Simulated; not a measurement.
NiS:

```xyz
4
Lattice="3.4250 0.0000 0.0000 -1.7125 2.9661 0.0000 0.0000 0.0000 5.3400" Properties=species:S:1:pos:R:3 pbc="T T T"
Ni    0.0000    0.0000    2.6700
Ni    0.0000    0.0000    0.0000
S     1.7125    0.9887    4.0050
S     0.0000    1.9774    1.3350
```

Base run:

```yaml
Program: an electronic-structure code
Functional: PBEsol
Potentials_or_basis: built-in PAW
Cutoff: "420 eV (not typed: the program's choice for these potentials)"
k_mesh: 8 × 8 × 4
Occupations: fermi-dirac, width 0.05 eV
Spin: collinear spin, ferromagnetic start
Starting_moments: "[1.0, 1.0, 0.0, 0.0] μB"
Fixed_moment: 2 μB
```

Its results: pressure -6.2 GPa; site moments Ni +0.72; S +0.21 μB.

**Question.** After a change of settings the same cell gave: pressure -3.0 GPa; site moments Ni +1.05; S +0.33 μB. Which change was it?
A. fixed moment from 2 μB to 1 μB; moments at the start from [1.0, 1.0, 0.0, 0.0] to [0.5, 0.5, 0.0, 0.0]
B. fixed moment from 2 μB to 0.5 μB; moments at the start from [1.0, 1.0, 0.0, 0.0] to [0.25, 0.25, 0.0, 0.0]
C. fixed moment from 2 μB to 4 μB; moments at the start from [1.0, 1.0, 0.0, 0.0] to [2.0, 2.0, 0.0, 0.0]
D. fixed moment from 2 μB to 3 μB; moments at the start from [1.0, 1.0, 0.0, 0.0] to [1.5, 1.5, 0.0, 0.0]

**Answer.** D.

Caveats: the total moment is fixed, so each spin has its own Fermi level; the PAW data sets come from PBE, with cores solved anew for the run's functional, which leaves a small shift of forces and pressure; the thresholds are loose for stress.

Run times: 7 timed runs behind this (PBEsol single point; inputs of 4 atoms) took 0.87 to 1.3 s of wall time each (median 0.99 s), on 2 threads of AMD EPYC 9R45 (Zen 5). Launch command: `dft run input.yaml --threads 2 --pin off --max-ram 5632MiB --backend cpu --events-out ev --progress --plain --runs-dir out`. The hosts were shared, and the program was a development build.
